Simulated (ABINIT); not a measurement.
**YN: single point with LDA**

Crystal: YN.

```
Y N
1.0
     0.00000    2.64799    2.64799
     2.64799    0.00000    2.64799
     2.64799    2.64799    0.00000
Y N
1 1
Direct
  0.00000 0.00000 0.00000
  0.25000 0.25000 0.25000
```

The cell comes from a database or a generator and needn't be the stable form of this composition.

* Program: ABINIT 10.8.3 (patched build)
* Task: single point
* Functional: LDA
* Potentials or basis: JTH PAW PBE v2.0
* Cutoff: 844 eV
* k mesh: 9 × 9 × 9
* Occupations: fermi-dirac, width 0.05 eV
* Spin: no spin polarisation

The pressure is -7.1 GPa. The band gap on the k mesh is 2.02 eV, indirect (least direct gap 2.22 eV). The valence electrons inside the program's atomic spheres are Y 8.12; N 2.48.

Levels at points of the mesh, in eV from the valence-band top:
```csv
k point,band 4,band 5,band 6,band 7,band 8,band 9,band 10,band 11,band 12
"(0.00, 0.00, 0.00)",-20.04,-11.53,-1.46,-1.46,-1.46,2.02,5.40,5.40,8.49
```

Run time: 26 s on 1 thread of Arm Neoverse V2, with other jobs on the host, peak memory 0.12 GiB.

Caveat: the PAW data sets were made with another functional, which shifts forces and pressure a little; an odd mesh through Γ misses points on the zone boundary, where band edges often lie.
